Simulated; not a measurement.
# PbO (Litharge) (P4/nmm): a series of runs

The runs below take PbO (Litharge) through Born charges and dielectric tensor, band structure, with PBEsol.

Program: an electronic-structure code. These are calculated values, not measurements. Logs are shortened: lines on timing, memory, paths and dates and some standing lists are left out, and cuts for length are marked.

## 1. The crystal as given

It takes space group P4/nmm (No. 129, tetragonal). The conventional cell has a = 3.990 Å, b = 3.990 Å, c = 5.010 Å, α = 90.00°, β = 90.00°, γ = 90.00°. Around Pb (site symmetry 4mm) lie 4 O at 2.33 Å. Around O (site symmetry -4m2) lie 4 Pb at 2.33 Å.

## 2. Born charges and dielectric tensor, PBEsol

input.yaml

```yaml
crystal:
  lattice:
    - [3.99, 0.0, 0.0]
    - [0.0, 3.99, 0.0]
    - [0.0, 0.0, 5.01]
  atoms:
    - { symbol: Pb, position: [0.5, 0.0, 0.76] }
    - { symbol: Pb, position: [0.0, 0.5, 0.24] }
    - { symbol: O, position: [0.5, 0.5, 0.0] }
    - { symbol: O, position: [0.0, 0.0, 0.0] }
hamiltonian:
  xc: pbesol
  pseudopotentials: { kind: paw }
kpoints:
  mp_grid: { grid: [6, 6, 6] }
scf:
  occupations: { method: fixed }
output:
  eigenvalues: true
dielectric:
  method: response
```

Potentials or basis: built-in PAW.

Launch:

```console
dft run input.yaml --threads 2 --pin off --max-ram 5632MiB --backend cpu --events-out ev --progress --plain --runs-dir out
```

Standard output:

```text
Warning: RAYON_NUM_THREADS=2 ignored (pool sized by the plan → 2); use --threads N
Engine: dft, aarch64-unknown-linux-gnu
Pseudopotentials: kind: paw
Pseudopotential: Pb, paw, valence charge 14, recommended cutoff 420 eV (normal), Pb.paw
Pseudopotential: O, paw, valence charge 6, recommended cutoff 420 eV (normal), O.paw
Functional definition: PBEsol
  exchange = pbesol_x
  correlation = pbesol_c
Crystal: 4 atoms, lattice volume = 79.760 Å³
Basis set: ecut = 420 eV, 1569 PW (Γ), exchange–correlation on 60×60×72 points (8 copies of the dense FFT grid, shifted against one another)
Bands: 24, of which v1, the nominal top of the filled ones, is band 20 counted from 1 (19 counted from 0)
Symmetry: 16 space group operations
k-points: 80 of 216 (irreducible under 2 space group operations, time reversal used)
Non-local potential: Pb, projectors of the file, l = 0: 2, l = 1: 2, l = 2: 2, l = 3: 2
Non-local potential: O, projectors of the file, l = 0: 2, l = 1: 2, l = 2: 1
PAW form: soft (Blöchl's): semilocal exchange-correlation on the pseudo side does not see the compensation charge
PAW frozen core: Pb, regenerated for the run's functional, and the local potential with it (the file was generated under x = pbe(κ = 0.804, μ = 0.2195149727645171), c = pbe(β = 0.06672455060314922))
PAW frozen core: O, regenerated for the run's functional, and the local potential with it (the file was generated under x = pbe(κ = 0.804, μ = 0.2195149727645171), c = pbe(β = 0.06672455060314922))
PAW one-centre angular grid: Pb, 590 points (default); XC on 64 Gauss nodes
PAW one-centre angular grid: O, 110 points (default); XC on 64 Gauss nodes
Initial density: superposition of atomic densities (neutral atoms: chi_scale 0, normalization atom), corrected by the library's trained network
Initial wavefunctions: pseudopotential atomic-orbital guess
Functional: x = pbesol(κ = 0.804, μ = 0.12345679012345678), c = pbesol(β = 0.046)
SCF iter   1: F=—  HF=-24630.927880 eV  |F-HF|=—  |Δ(HF+E_count)|=         —  Δρ=1.33e-2  dr2=1.39e-1  ethr=1.77e-3  ⟨swp⟩=5.0  Hψ=7253  notcnv=0  defer=151
preconditioner: auto → Resta (q_TF=auto, 2.432 Å⁻¹)  ε∞=4.0  [insulator: Δε(μ)=0.949 eV  Ē_g=15.143 eV  n_scr=18 (ndim 8)  ℏωp=26.3 eV  f_vac=0.036  ε∞_Penn≈4.0]
SCF iter   2: F=—  HF=-24630.906828 eV  |F-HF|=—  |Δ(HF+E_count)|=   2.11e-2  Δρ=5.94e-3  dr2=2.47e-2  ethr=3.47e-4  ⟨swp⟩=2.0  Hψ=3206  notcnv=0  defer=155
SCF iter   3: F=—  HF=-24630.901819 eV  |F-HF|=—  |Δ(HF+E_count)|=   5.01e-3  Δρ=9.24e-4  dr2=5.28e-4  ethr=6.17e-5  ⟨swp⟩=2.0  Hψ=2571  notcnv=0  defer=155
SCF iter   4: F=—  HF=-24630.901811 eV  |F-HF|=—  |Δ(HF+E_count)|=   7.70e-6  Δρ=2.39e-4  dr2=5.24e-5  ethr=1.32e-6  ⟨swp⟩=2.0  Hψ=3525  notcnv=0  defer=155
SCF iter   5: F=—  HF=-24630.901816 eV  |F-HF|=—  |Δ(HF+E_count)|=   5.21e-6  Δρ=5.40e-5  dr2=3.36e-6  ethr=1.31e-7  ⟨swp⟩=2.0  Hψ=2496  notcnv=0  defer=145
SCF iter   6: F=—  HF=-24630.901819 eV  |F-HF|=—  |Δ(HF+E_count)|=   2.71e-6  Δρ=2.23e-5  dr2=6.28e-7  ethr=8.40e-9  ⟨swp⟩=2.4  Hψ=2727  notcnv=0  defer=117
SCF iter   7: F=—  HF=-24630.901819 eV  |F-HF|=—  |Δ(HF+E_count)|=   1.55e-7  Δρ=3.51e-6  dr2=1.02e-8  ethr=1.57e-9  ⟨swp⟩=2.0  Hψ=2505  notcnv=0  defer=118
SCF iter   8: F=—  HF=-24630.901819 eV  |F-HF|=—  |Δ(HF+E_count)|=   7.53e-9  Δρ=1.64e-6  dr2=2.55e-9  ethr=2.56e-11  ⟨swp⟩=2.2  Hψ=3395  notcnv=0  defer=116
SCF iter   9: F=-24630.901819 eV  HF=-24630.901819 eV  |F-HF|=2.91e-11  |Δ(HF+E_count)|=  4.55e-10  Δρ=2.49e-7  dr2=8.34e-11  ethr=1.00e-12  ⟨swp⟩=4.5  Hψ=8946  notcnv=0
SCF 1 converged in 9 iterations: F = -24630.901819 eV  dr2 = 8.34e-11
DFPT response loops at Γ: preconditioner auto → Resta (q_TF=auto, 2.432 Å⁻¹)  ε∞=7.4 (no band partly filled); β = 1.00, the filter's whole step (`scf.mixing.beta` (0.50) is not read by the response loops at its default; to damp them type it under 1.00, their step now; it binds the ground state too); Broyden in place of MSR1
── the response to a field inside a basis, on 6×6×6 k-points: an SCF that follows is theirs, and a resumed run solves both again ──
Bands: 21, of which v1, the nominal top of the filled ones, is band 20 counted from 1 (19 counted from 0)
k-points: 18 of 216
Initial density: handed on by an earlier stage of this run
Initial wavefunctions: pseudopotential atomic-orbital guess (no wavefunctions were taken with the density)
Eigensolver: Dense (18 Hₖ)
SCF iter   1: F=—  HF=-24630.895826 eV  |F-HF|=—  |Δ(HF+E_count)|=         —  Δρ=3.94e-4  dr2=2.11e-5  ethr=1.00e-1
preconditioner: auto → Resta (q_TF=auto, 2.432 Å⁻¹)  ε∞=4.7  [insulator: Δε(μ)=1.555 eV  Ē_g=13.764 eV  n_scr=18 (ndim 8)  ℏωp=26.3 eV  f_vac=0.034  ε∞_Penn≈4.7]
SCF iter   2: F=—  HF=-24630.895831 eV  |F-HF|=—  |Δ(HF+E_count)|=   4.66e-6  Δρ=1.82e-4  dr2=1.02e-5  ethr=5.29e-8
SCF iter   3: F=—  HF=-24630.895832 eV  |F-HF|=—  |Δ(HF+E_count)|=   1.58e-6  Δρ=9.10e-5  dr2=1.09e-6  ethr=2.55e-8
SCF iter   4: F=-24630.895833 eV  HF=-24630.895833 eV  |F-HF|=8.24e-9  |Δ(HF+E_count)|=   5.88e-7  Δρ=3.52e-6  dr2=4.82e-9  ethr=2.72e-9
SCF 1 converged in 4 iterations: F = -24630.895833 eV  dr2 = 4.82e-9
DFPT response loops at Γ: preconditioner auto → Resta (q_TF=auto, 2.432 Å⁻¹)  ε∞=6.2 (no band partly filled); β = 1.00, the filter's whole step (`scf.mixing.beta` (0.50) is not read by the response loops at its default; to damp them type it under 1.00, their step now; it binds the ground state too); Broyden in place of MSR1
SCF converged after 9 iterations
Free energy (F): -24630.901819 eV
Harris-Foulkes:  -24630.901819 eV  (|F-HF|=2.91e-11)
Internal energy: -24630.901819 eV  (E = F + TS)
E sigma→0 (E₀):  -24630.901819 eV
Fermi energy:    8.288690 eV
--- Per-component energies (eV) ---
  E_band       = -110.337658
  E_kinetic    = 925.763851
  E_local      = -3094.931593  (includes V_loc(G=0)·N_el)
  E_nonlocal   = 802.831507
  E_hartree    = 1225.587124
  E_xc         = -582.575391
  E_vxc        = -451.039190  (∫ρ·V_xc dr)
  E_paw        = -20817.406962  (= ΣΔE_a)
  E_vpaw       = -744.141295  (= ΣTr[D̂ρ^β])
  E_aug_tail   = 0.004804  (compensation charges beyond the density's cutoff)
  E_ewald      = -3090.369968
  E_core_change = 0.194809  (= ΣΔE_core)
  E_smearing   = -0.000000  (= −TS)
  E_closure    = 0.000000  (closes the sum)
  Σ components = -24630.901819   (vs F -24630.901819, Δ=0.00e0)
--- Band table (eV; the first three rows and the last of 80) ---
  k-point 0: bands = ["-9.9024", "-9.3810", "-7.6469", "-7.6469", "-7.5832", "-7.5742", "-7.4953", "-7.4205", "-7.4205", "-7.4186", "-7.3961", "-6.0602", "1.1402", "1.5501", "4.0965", "4.0965", "6.6428", "6.7212", "6.7212", "8.2887", "10.6531", "13.8151", "13.8151", "13.8151"]
  k-point 1: bands = ["-9.8958", "-9.3765", "-7.6357", "-7.6357", "-7.5833", "-7.5719", "-7.4893", "-7.4341", "-7.4341", "-7.4229", "-7.4021", "-6.0564", "0.4311", "2.4313", "4.1372", "4.1372", "6.6318", "6.7151", "6.7151", "8.1444", "10.4457", "13.1471", "13.1471", "13.6023"]
  k-point 2: bands = ["-9.8824", "-9.3675", "-7.6070", "-7.6070", "-7.6015", "-7.5457", "-7.4739", "-7.4674", "-7.4674", "-7.4346", "-7.4177", "-6.0487", "-0.1518", "3.4419", "4.2221", "4.2221", "6.6107", "6.7005", "6.7005", "7.6921", "10.2510", "12.4462", "12.4462", "12.8512"]
  k-point 79: bands = ["-9.5460", "-9.5460", "-7.5202", "-7.5202", "-7.4896", "-7.4896", "-7.4613", "-7.4613", "-7.4393", "-7.4393", "-6.5421", "-6.5421", "0.1918", "0.1918", "4.4471", "4.4471", "6.0259", "6.0259", "7.3354", "7.3354", "11.6698", "11.6698", "12.9933", "12.9933"]
--- Dielectric response (ions clamped): 3 representative field directions + reference, inside a basis on a mesh of 216 k-points (Σ response iterations 18) ---
  ε∞ (high-frequency dielectric tensor):
        6.999634     0.000000     0.000000
        0.000000     6.999634     0.000000
        0.000000     0.000000     6.393027
  Born effective charges Z* (e; rows j = field, columns β = displacement):
    site 0:
         3.15195    0.00000   -0.00000
         0.00000    3.15195    0.00000
        -0.00000    0.00000    2.32762
    site 1:
         3.15195    0.00000    0.00000
         0.00000    3.15195    0.00000
         0.00000   -0.00000    2.32762
    site 2:
        -3.15195   -0.00000    0.00000
        -0.00000   -3.15195    0.00000
        -0.00000    0.00000   -2.32762
    site 3:
        -3.15195   -0.00000   -0.00000
        -0.00000   -3.15195   -0.00000
         0.00000    0.00000   -2.32762
  Z* charge neutrality: 3.757e-3 e pre-enforcement
  solved inside a basis spanned on kpoints, on 6×6×6 k-points, its susceptibility summed on 12×12×10: ε∞ is read to err by 2.1e-2, Z* by 1.8e-2 e (field_mesh: kpoints solves on kpoints); Z* is corrected for what the basis lacks
```

Wall time 73 s (2 threads of Arm Neoverse V2, shared host); peak memory 0.88 GiB.

Results:

```yaml
Free_energy: -24630.9018 eV
Band_gap_on_the_k_mesh: 1.10 eV, indirect (least direct gap 2.05 eV)
Electronic_dielectric_tensor_diagonal: 7.00, 7.00, 6.39
Born_charges_mean_of_the_diagonal: Pb +2.88; O -2.88 e
```

Electronic dielectric tensor:
```
7.00 0.00 0.00
0.00 7.00 0.00
0.00 0.00 6.39
```

Born effective charge tensors (e):
atom 1, Pb
```
3.15 0.00 0.00
0.00 3.15 0.00
0.00 0.00 2.33
```
atom 2, Pb
```
3.15 0.00 0.00
0.00 3.15 0.00
0.00 0.00 2.33
```
atom 3, O
```
-3.15  0.00  0.00
 0.00 -3.15  0.00
 0.00  0.00 -2.33
```
atom 4, O
```
-3.15  0.00  0.00
 0.00 -3.15  0.00
 0.00  0.00 -2.33
```

Caveat: spin-orbit coupling is left out, which as a rule narrows the gap of such compounds by several tenths of an eV; the PAW data sets come from PBE, with cores solved anew for the run's functional, which leaves a small shift of forces and pressure.

## 3. Band structure, PBEsol, spin-orbit coupling, no magnetisation

input.yaml

```yaml
crystal:
  lattice:
    - [3.99, 0.0, 0.0]
    - [0.0, 3.99, 0.0]
    - [0.0, 0.0, 5.01]
  atoms:
    - { symbol: Pb, position: [0.5, 0.0, 0.76] }
    - { symbol: Pb, position: [0.0, 0.5, 0.24] }
    - { symbol: O, position: [0.5, 0.5, 0.0] }
    - { symbol: O, position: [0.0, 0.0, 0.0] }
hamiltonian:
  xc: pbesol
  pseudopotentials: { kind: paw_fr }
magnetization:
  noncollinear: true
  spin_orbit: true
kpoints:
  mp_grid: { grid: [7, 7, 6] }
  band_path:
    path:
      - [[0.0, 0.0, 0.0], [0.0, 0.5, 0.0], [0.5, 0.5, 0.0], [0.0, 0.0, 0.0], [0.0, 0.0, 0.5], [0.0, 0.5, 0.5], [0.5, 0.5, 0.5], [0.0, 0.0, 0.5]]
      - [[0.0, 0.5, 0.0], [0.0, 0.5, 0.5]]
      - [[0.5, 0.5, 0.0], [0.5, 0.5, 0.5]]
    npoints: 14
scf:
  occupations: { method: fermi_dirac, width: 0.05 }
  n_extra_bands: 10
output:
  forces: true
  stress: true
  eigenvalues: true
  fatbands: true
```

Potentials or basis: built-in PAW.

Launch:

```console
dft run input.yaml --threads 2 --pin off --max-ram 5632MiB --backend cpu --events-out ev --progress --plain --runs-dir out
```

Run time: 97 s. Hardware: 2 threads of Arm Neoverse V2, shared host; peak memory 0.73 GiB.

The run converged. Its results:

```yaml
Free_energy: -24706.0597 eV
Pressure: -1.1 GPa
Largest_force: 0.295 eV/Å
Band_gap_on_the_k_mesh: 1.29 eV, indirect (least direct gap 2.13 eV)
Band_gap_along_the_path: 1.05 eV, indirect (least direct gap 2.08 eV)
```

Forces on the atoms (eV/Å):
```
Pb   0.000  0.000  0.295
Pb   0.000  0.000 -0.295
O    0.000  0.000  0.000
O    0.000  0.000  0.000
```

Stress tensor (GPa, compression positive):
```
-1.15  0.00  0.00
 0.00 -1.15  0.00
 0.00  0.00 -1.07
```

Levels at the corners of the path, in eV from the valence-band top:
```tsv
point	band 38	band 39	band 40	band 41	band 42	band 43
Γ	-1.56	-0.01	-0.01	2.18	2.18	4.35
X	-1.67	-1.67	-1.67	3.23	3.23	3.23
M	-1.03	-1.03	-1.03	1.05	1.05	1.05
Γ	-1.56	-0.01	-0.01	2.18	2.18	4.35
Z	-1.58	-0.98	-0.98	1.73	1.73	3.49
R	-1.01	-1.01	-1.01	2.93	2.93	2.93
A	-1.03	-1.03	-1.03	3.21	3.21	3.21
Z	-1.58	-0.98	-0.98	1.73	1.73	3.49
X	-1.67	-1.67	-1.67	3.23	3.23	3.23
R	-1.01	-1.01	-1.01	2.93	2.93	2.93
M	-1.03	-1.03	-1.03	1.05	1.05	1.05
A	-1.03	-1.03	-1.03	3.21	3.21	3.21
```

Caveat: the k mesh misses the band edges, so the gap on the mesh is wider than the one along the path; the pressure holds a Pulay correction of +0.3 GPa for the finite cutoff; the PAW data sets come from PBE, with cores solved anew for the run's functional, which leaves a small shift of forces and pressure.
